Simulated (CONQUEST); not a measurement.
# Sn (Fd-3m) in CONQUEST: further runs

One crystal, Sn, is run at these levels: PBE, PBEsol+D2; tasks: single point.

Everything below comes from runs of CONQUEST 1.3. Logs are shortened: lines on timing, memory, paths and dates and some standing lists are left out, and cuts for length are marked.

**1. Starting point**

It takes space group Fd-3m (No. 227, cubic). The conventional cell has a = 6.467 Å, b = 6.467 Å, c = 6.467 Å, α = 90.00°, β = 90.00°, γ = 90.00°. Sn (site symmetry -43m) is surrounded by 4 Sn at 2.80 Å.

This isn't the form of Sn at room conditions, which is tetragonal (white tin).

**2. Single point, PBE (atoms moved at random, drawn with an rms of 0.05 Å)**

The input, Conquest_input:

```
IO.Title Sn
IO.Coordinates coords.dat
IO.FractionalAtomicCoords T
IO.Iprint 2
IO.Iprint_init 1
General.NumberOfSpecies 1
General.PseudopotentialType hamann
AtomMove.TypeOfRun static
AtomMove.FullStress T
Grid.GridCutoff 120
DM.SolutionMethod diagon
Diag.MPMesh T
Diag.GammaCentred T
Diag.MPMeshX 6
Diag.MPMeshY 6
Diag.MPMeshZ 4
Diag.kT 0.00183747
minE.SCTolerance 1e-6
Basis.MultisiteSF T
Multisite.LFD T
Multisite.Smear T
SC.MaxIters 100
IO.AtomChargeOutput T
%block ChemicalSpeciesLabel
1 118.710 Sn
%endblock
%block Sn
Atom.NumberOfSupports 9
Atom.MultisiteRange 10
Atom.LFDRange 10
%endblock
```

The input, coords.dat:

```
    8.6410320509     0.0000000000     0.0000000000
    0.0000000000     8.6410320509     0.0000000000
    0.0000000000     0.0000000000    12.2202647181
4
  0.0177595000   0.4961525000   0.2551715000 1 T T T
  0.5177595000   0.9961525000   0.7551715000 1 T T T
  0.0018455000   0.9928345000   0.5018365000 1 T T T
  0.5018455000   0.4928345000   0.0018365000 1 T T T
```

Potentials or basis: PseudoDojo NC PBE, DZP, multi-site functions of range 10 bohr, grid cutoff 120 Ha.

Launch:

```console
$ Conquest
```

Log:

```text
Simulation cell dimensions:     8.6410 a0 x     8.6410 a0 x    12.2203 a0

      Atomic coordinates (a0)
         Atom         X         Y         Z  Species
            1    0.1535    4.2873    3.1183        1
            2    4.4740    8.6078    9.2284        1
            3    0.0159    8.5791    6.1326        1
            4    4.3365    4.2586    0.0224        1

         Monkhorst-Pack mesh:   6 x   6 x   4 gamma-centred
        This calculation includes non-local pseudopotentials,
         with a maximum core radius of      7.58370955

    Job title: Sn
    Job to be run: static calculation

    Ground state search:
      Support functions represented with PAO basis
      Multi-site SFs used with local filter diagonalisation
      Non-spin-polarised electrons
      Solving for the K matrix using diagonalisation
      Using Fermi-Dirac smearing

    Integration grid size:     48 x   48 x   64

    Integration grid spacing:  0.180 a0 x 0.180 a0 x 0.191 a0

    Number of species:  1
    --------------------------------------------------------
    |   #  mass (au)  Charge (e)  SF Rad (a0)  NSF  Label  |
    --------------------------------------------------------
    |   1    118.710      14.000       17.584    9  Sn     |
    --------------------------------------------------------

          PAOs are contracted to multi-site support functions
          SCF tolerance:                 0.00000100
          SCF iterations:               100

    The functional used will be GGA PBE96

           radial cut-off to be used is taken to be max PAO cut-off radius for this species:    7.583710

           greatest ang. mom. for making density from PAOs:  2
    Minimum blocs/proc is     2304. Maximum blocs/proc is     2304
    set_atom_dens: In set_atomic_density, electrons :      56.000000000000
 matrix_size & matrix_size_padH =           36          36
    Init_SFcoeff: Time for making initial multi-site SF coeffficients:         273.80494400 ms

    Screened ion int: energy:    -235.415511665101 Ha

    new_SC_potl: Starting.  Tolerance:  0.10000E-05

    PulayMixSC: Starting Pulay mixing, A_up =  0.500 A_dn =  0.500
    PulayMixSC: Spin non-polarised calculation.
    Init_SFcoeff: Time for making initial multi-site SF coeffficients:         242.72968600 ms
          Harris-Foulkes Energy            :      -315.179118799267371 Ha
          GroundState Energy (E-(1/2)TS)   :      -315.179177735779376 Ha
          Free Energy (E-TS)               :      -315.179236672291381 Ha
          DFT Total Energy                 :      -315.165726377045189 Ha
          Total number of electrons        :        56.000000000000696
    PulayMixSC: Pulay iteration     1 residual:              0.13795E-02
    Init_SFcoeff: Time for making initial multi-site SF coeffficients:         241.59408300 ms
          Harris-Foulkes Energy            :      -315.170587688495516 Ha
          GroundState Energy (E-(1/2)TS)   :      -315.170645318882407 Ha
          Free Energy (E-TS)               :      -315.170702949269241 Ha
          DFT Total Energy                 :      -315.169422369785821 Ha
          Total number of electrons        :        56.000048732778637
    PulayMixSC: Pulay iteration     2 residual:              0.52432E-03
    Init_SFcoeff: Time for making initial multi-site SF coeffficients:         242.31809700 ms
          Harris-Foulkes Energy            :      -315.169707829607376 Ha
          GroundState Energy (E-(1/2)TS)   :      -315.169765517934707 Ha
          Free Energy (E-TS)               :      -315.169823206262038 Ha
          DFT Total Energy                 :      -315.169695246880110 Ha
          Total number of electrons        :        56.000084228974579
    PulayMixSC: Pulay iteration     3 residual:              0.10471E-03
    Init_SFcoeff: Time for making initial multi-site SF coeffficients:         282.64844900 ms
          Harris-Foulkes Energy            :      -315.169701763019191 Ha
          GroundState Energy (E-(1/2)TS)   :      -315.169759716039039 Ha
          Free Energy (E-TS)               :      -315.169817669058943 Ha
          DFT Total Energy                 :      -315.169701508013304 Ha
          Total number of electrons        :        56.000093217328349
    PulayMixSC: Pulay iteration     4 residual:              0.93033E-05
    Init_SFcoeff: Time for making initial multi-site SF coeffficients:         266.75649400 ms
          Harris-Foulkes Energy            :      -315.169701518998977 Ha
          GroundState Energy (E-(1/2)TS)   :      -315.169759412713347 Ha
          Free Energy (E-TS)               :      -315.169817306427774 Ha
          DFT Total Energy                 :      -315.169701487701104 Ha
          Total number of electrons        :        56.000095876375958
    PulayMixSC: Pulay iteration     5 residual:              0.15555E-05
    Init_SFcoeff: Time for making initial multi-site SF coeffficients:         277.06744900 ms
          Harris-Foulkes Energy            :      -315.169701479051582 Ha
          GroundState Energy (E-(1/2)TS)   :      -315.169759373867180 Ha
          Free Energy (E-TS)               :      -315.169817268682777 Ha
          DFT Total Energy                 :      -315.169701476994874 Ha
          Total number of electrons        :        56.000095293292674
    PulayMixSC: Pulay iteration     6 residual:              0.37066E-06
    PulayMixSC: Reached SCF tolerance of  0.37066E-06 after      6 iterations
      | Number of electrons      =        56.000095
      |* band energy as 2Tr[K.H] =       -42.985682175330560 Ha
      |  screened ion-ion energy =      -235.415511665101150 Ha
      |  Ha correction           =         1.086748316561974 Ha
      |  XC correction           =       -37.855252005366758 Ha
      | GS Energy as E-(1/2)TS   =      -315.169759373867180 Ha
      | Free Energy as E-TS      =      -315.169817268682777 Ha
      |* Harris-Foulkes energy   =      -315.169701479051582 Ha
      |* DFT total energy        =      -315.169701476994874 Ha
      |  estimated accuracy      =        -0.000000002056709 Ha

    force: Forces on atoms (Ha/a0)
    force:  Atom   X              Y              Z
    force:     1  -0.0112710957  -0.0025368267  -0.0021650109
    force:     2  -0.0112710957  -0.0025368267  -0.0021650109
    force:     3   0.0112893692   0.0026503848   0.0022220138
    force:     4   0.0112893692   0.0026503848   0.0022220138

    force: Maximum force :        0.01128937(Ha/a0) on atom         3 in x direction
    force: Force Residual:        0.01178075 Ha/a0
    force: Total stress:         -3.49794107     0.03984940     1.68138838 GPa
                             0.03807243    -4.40514541    -0.37503258
                             1.68329561    -0.37363721    -3.84818524
    force: Average pressure:      3.91709057 GPa

    force: Finished force
    get_E_and_F: Change in energy during last step of electronic optimisation:  0.39947E-07

    BIBLIOGRAPHY: Please consider citing the following references in the conquest.bib file

    CONQUEST:         Bowler2002pt, Miyazaki2004, Nakata2020
    Basis:            Bowler2019, Nakata2014, Nakata2015
    DM:               Bowler:2006xr
    Pseudopotentials: Hamann2013, Bowler2019
    XC functional:    Perdew1996
```

It took 2 min on 1 thread of Intel Xeon Platinum 8375C at 2.90GHz (Ice Lake), shared host; peak memory 0.96 GiB.

Results:

| Property | Result |
| --- | --- |
| Free energy | -8576.2076 eV |
| Pressure | 3.9 GPa |
| Largest force | 0.607 eV/Å |
| Band gap on the k mesh | none (metal or under the smearing width) |

Forces in eV/Å, atoms in the order of the input:
```
Sn  -0.580 -0.130 -0.111
Sn  -0.580 -0.130 -0.111
Sn   0.581  0.136  0.114
Sn   0.581  0.136  0.114
```

Caveat: multi-site functions contract the basis, which raises the energy a little and makes forces and stress less exact; the box holds several primitive cells, so bands are folded and the points are those of the box's own zone; the basis of atomic orbitals isn't converged, which shifts pressures, moduli and gaps.

**3. Single point, PBE (atoms moved at random, drawn with an rms of 0.05 Å)**

Changes to Conquest_input since step 2:

```diff
@@ -28,4 +28,4 @@
 Atom.NumberOfSupports 9
-Atom.MultisiteRange 10
-Atom.LFDRange 10
+Atom.MultisiteRange 12
+Atom.LFDRange 12
 %endblock
```

coords.dat is that of step 2.

Potentials or basis: PseudoDojo NC PBE, DZP, multi-site functions of range 12 bohr, grid cutoff 120 Ha.

Launch:

```console
$ Conquest
```

Log:

```text
Simulation cell dimensions:     8.6410 a0 x     8.6410 a0 x    12.2203 a0

      Atomic coordinates (a0)
         Atom         X         Y         Z  Species
            1    0.1535    4.2873    3.1183        1
            2    4.4740    8.6078    9.2284        1
            3    0.0159    8.5791    6.1326        1
            4    4.3365    4.2586    0.0224        1

         Monkhorst-Pack mesh:   6 x   6 x   4 gamma-centred
        This calculation includes non-local pseudopotentials,
         with a maximum core radius of      7.58370955

    Job title: Sn
    Job to be run: static calculation

    Ground state search:
      Support functions represented with PAO basis
      Multi-site SFs used with local filter diagonalisation
      Non-spin-polarised electrons
      Solving for the K matrix using diagonalisation
      Using Fermi-Dirac smearing

    Integration grid size:     48 x   48 x   64

    Integration grid spacing:  0.180 a0 x 0.180 a0 x 0.191 a0

    Number of species:  1
    --------------------------------------------------------
    |   #  mass (au)  Charge (e)  SF Rad (a0)  NSF  Label  |
    --------------------------------------------------------
    |   1    118.710      14.000       19.584    9  Sn     |
    --------------------------------------------------------

          PAOs are contracted to multi-site support functions
          SCF tolerance:                 0.00000100
          SCF iterations:               100

    The functional used will be GGA PBE96

           radial cut-off to be used is taken to be max PAO cut-off radius for this species:    7.583710

           greatest ang. mom. for making density from PAOs:  2
    Minimum blocs/proc is     2304. Maximum blocs/proc is     2304
    set_atom_dens: In set_atomic_density, electrons :      56.000000000000
 matrix_size & matrix_size_padH =           36          36
    Init_SFcoeff: Time for making initial multi-site SF coeffficients:         850.14715400 ms

    Screened ion int: energy:    -235.415511665101 Ha

    new_SC_potl: Starting.  Tolerance:  0.10000E-05

    PulayMixSC: Starting Pulay mixing, A_up =  0.500 A_dn =  0.500
    PulayMixSC: Spin non-polarised calculation.
    Init_SFcoeff: Time for making initial multi-site SF coeffficients:         671.45432900 ms
          Harris-Foulkes Energy            :      -315.179867776400556 Ha
          GroundState Energy (E-(1/2)TS)   :      -315.179926062630443 Ha
          Free Energy (E-TS)               :      -315.179984348860330 Ha
          DFT Total Energy                 :      -315.166422173975093 Ha
          Total number of electrons        :        56.000000000000696
    PulayMixSC: Pulay iteration     1 residual:              0.13782E-02
    Init_SFcoeff: Time for making initial multi-site SF coeffficients:         812.24482300 ms
          Harris-Foulkes Energy            :      -315.171323024947469 Ha
          GroundState Energy (E-(1/2)TS)   :      -315.171379935499431 Ha
          Free Energy (E-TS)               :      -315.171436846051392 Ha
          DFT Total Energy                 :      -315.170170435884188 Ha
          Total number of electrons        :        56.000048950418268
    PulayMixSC: Pulay iteration     2 residual:              0.52159E-03
    Init_SFcoeff: Time for making initial multi-site SF coeffficients:         752.04330800 ms
          Harris-Foulkes Energy            :      -315.170448957947031 Ha
          GroundState Energy (E-(1/2)TS)   :      -315.170505899613147 Ha
          Free Energy (E-TS)               :      -315.170562841279207 Ha
          DFT Total Energy                 :      -315.170436701374911 Ha
          Total number of electrons        :        56.000083658971697
    PulayMixSC: Pulay iteration     3 residual:              0.10492E-03
    Init_SFcoeff: Time for making initial multi-site SF coeffficients:         780.26295000 ms
          Harris-Foulkes Energy            :      -315.170438253677389 Ha
          GroundState Energy (E-(1/2)TS)   :      -315.170495455965352 Ha
          Free Energy (E-TS)               :      -315.170552658253314 Ha
          DFT Total Energy                 :      -315.170437999302408 Ha
          Total number of electrons        :        56.000094144032147
    PulayMixSC: Pulay iteration     4 residual:              0.93100E-05
    Init_SFcoeff: Time for making initial multi-site SF coeffficients:         793.71141800 ms
          Harris-Foulkes Energy            :      -315.170438417297532 Ha
          GroundState Energy (E-(1/2)TS)   :      -315.170495559399797 Ha
          Free Energy (E-TS)               :      -315.170552701502061 Ha
          DFT Total Energy                 :      -315.170438385935540 Ha
          Total number of electrons        :        56.000095362917293
    PulayMixSC: Pulay iteration     5 residual:              0.15546E-05
    Init_SFcoeff: Time for making initial multi-site SF coeffficients:         793.31212800 ms
          Harris-Foulkes Energy            :      -315.170438696298049 Ha
          GroundState Energy (E-(1/2)TS)   :      -315.170495840082822 Ha
          Free Energy (E-TS)               :      -315.170552983867594 Ha
          DFT Total Energy                 :      -315.170438694197856 Ha
          Total number of electrons        :        56.000094154217578
    PulayMixSC: Pulay iteration     6 residual:              0.37407E-06
    PulayMixSC: Reached SCF tolerance of  0.37407E-06 after      6 iterations
      | Number of electrons      =        56.000094
      |* band energy as 2Tr[K.H] =       -42.988093308875094 Ha
      |  screened ion-ion energy =      -235.415511665101150 Ha
      |  Ha correction           =         1.088439345836608 Ha
      |  XC correction           =       -37.855269003273207 Ha
      | GS Energy as E-(1/2)TS   =      -315.170495840082822 Ha
      | Free Energy as E-TS      =      -315.170552983867594 Ha
      |* Harris-Foulkes energy   =      -315.170438696298049 Ha
      |* DFT total energy        =      -315.170438694197856 Ha
      |  estimated accuracy      =        -0.000000002100194 Ha

    force: Forces on atoms (Ha/a0)
    force:  Atom   X              Y              Z
    force:     1  -0.0112022166  -0.0024941944  -0.0021408032
    force:     2  -0.0112022166  -0.0024941944  -0.0021408032
    force:     3   0.0112271352   0.0026286594   0.0022010829
    force:     4   0.0112271352   0.0026286594   0.0022010829

    force: Maximum force :        0.01122714(Ha/a0) on atom         4 in x direction
    force: Force Residual:        0.01170677 Ha/a0
    force: Total stress:         -3.45554226     0.03564975     1.68080138 GPa
                             0.03568231    -4.35832940    -0.37724596
                             1.68048279    -0.37725625    -3.80407134
    force: Average pressure:      3.87264767 GPa

    force: Finished force
    get_E_and_F: Change in energy during last step of electronic optimisation: -0.27900E-06

    BIBLIOGRAPHY: Please consider citing the following references in the conquest.bib file

    CONQUEST:         Bowler2002pt, Miyazaki2004, Nakata2020
    Basis:            Bowler2019, Nakata2014, Nakata2015
    DM:               Bowler:2006xr
    Pseudopotentials: Hamann2013, Bowler2019
    XC functional:    Perdew1996
```

Run time: 2.9 min. Hardware: 1 thread of Intel Xeon Platinum 8375C at 2.90GHz (Ice Lake), shared host; peak memory 0.99 GiB.

What came out:

```
Free energy            : -8576.2277 eV
Pressure               : 3.9 GPa
Largest force          : 0.604 eV/Å
Band gap on the k mesh : none (metal or under the smearing width)
```

Forces in eV/Å, atoms in the order of the input:
```
Sn  -0.576 -0.128 -0.110
Sn  -0.576 -0.128 -0.110
Sn   0.577  0.135  0.113
Sn   0.577  0.135  0.113
```

Caveat: multi-site functions contract the basis, which raises the energy a little and makes forces and stress less exact; the basis of atomic orbitals isn't converged, which shifts pressures, moduli and gaps.

**4. Single point, PBEsol+D2**

The input, Conquest_input:

```
IO.Title Sn
IO.Coordinates coords.dat
IO.FractionalAtomicCoords F
IO.Iprint 2
IO.Iprint_init 1
General.NumberOfSpecies 1
General.PseudopotentialType hamann
General.DistanceUnits A
General.DFT_D2 T
AtomMove.TypeOfRun static
AtomMove.FullStress T
Grid.GridCutoff 80
DM.SolutionMethod diagon
Diag.MPMesh T
Diag.GammaCentred T
Diag.MPMeshX 4
Diag.MPMeshY 4
Diag.MPMeshZ 3
Diag.kT 0.00099223
minE.SCTolerance 1e-6
SC.MaxIters 100
IO.AtomChargeOutput T
IO.DumpChargeDensity T
%block ChemicalSpeciesLabel
1 118.710 Sn
%endblock
```

The input, coords.dat:

```
    4.5726372400     0.0000000000     0.0000000000
    0.0000000000     4.5726372400     0.0000000000
    0.0000000000     0.0000000000     6.4666856000
4
  0.0000000000   2.2863186200   1.6166714000 1 T T T
  2.2863186200   0.0000000000   4.8500142000 1 T T T
  0.0000000000   0.0000000000   3.2333428000 1 T T T
  2.2863186200   2.2863186200   0.0000000000 1 T T T
```

Potentials or basis: PseudoDojo NC PBEsol, DZP, grid cutoff 80 Ha.

Launch:

```console
$ Conquest
```

Wall time 33 s (1 thread of Intel Xeon Platinum 8259CL at 2.50GHz (Skylake/Cascade Lake), shared host); peak memory 0.53 GiB.

The run converged, but a check on its numbers failed (symmetry, net force, bounds or a known fault of this set-up), so they aren't taken as properties of the crystal.

Caveat: the log labels positions in bohr as Å; D2 has parameters here for PBE and revPBE alone, and what the program adds for this functional wasn't checked; the basis of atomic orbitals isn't converged, which shifts pressures, moduli and gaps; the run breaks the cell's symmetry a little; pairwise dispersion overbinds metals, which lowers pressure and volume.

**5. The reference run**

An earlier run on the cell as given: functional PBE; potentials or basis PseudoDojo NC PBE, DZP, grid cutoff 120 Ha; k mesh 6 × 6 × 4; occupations fermi-dirac, width 0.05 eV; no spin polarisation.

- Pressure: 3.7 GPa
- Band gap on the k mesh: none (metal or under the smearing width)

**6. Summary**

```tsv
potentials or basis	cell	gap on the mesh (eV)	pressure (GPa)	largest force (eV/Å)
PseudoDojo NC PBE, DZP, multi-site functions of range 10 bohr, grid cutoff 120 Ha	atoms moved at random, drawn with an rms of 0.05 Å	none	3.9	0.61
PseudoDojo NC PBE, DZP, multi-site functions of range 12 bohr, grid cutoff 120 Ha	atoms moved at random, drawn with an rms of 0.05 Å	none	3.9	0.60
PseudoDojo NC PBE, DZP, grid cutoff 120 Ha	as given	none	3.7	-
```

Alike in all rows: task single point; level PBE; no spin polarisation; k mesh 6 × 6 × 4; smearing fermi-dirac 0.05 eV.

Caveats: the basis of atomic orbitals isn't converged, which shifts pressures, moduli and gaps; multi-site functions contract the basis, which raises the energy a little and makes forces and stress less exact (some runs); the box holds several primitive cells, so bands are folded and the points are those of the box's own zone (some runs); the run breaks the cell's symmetry a little (some runs).

Absolute energies hang on the potentials; compare differences alone.
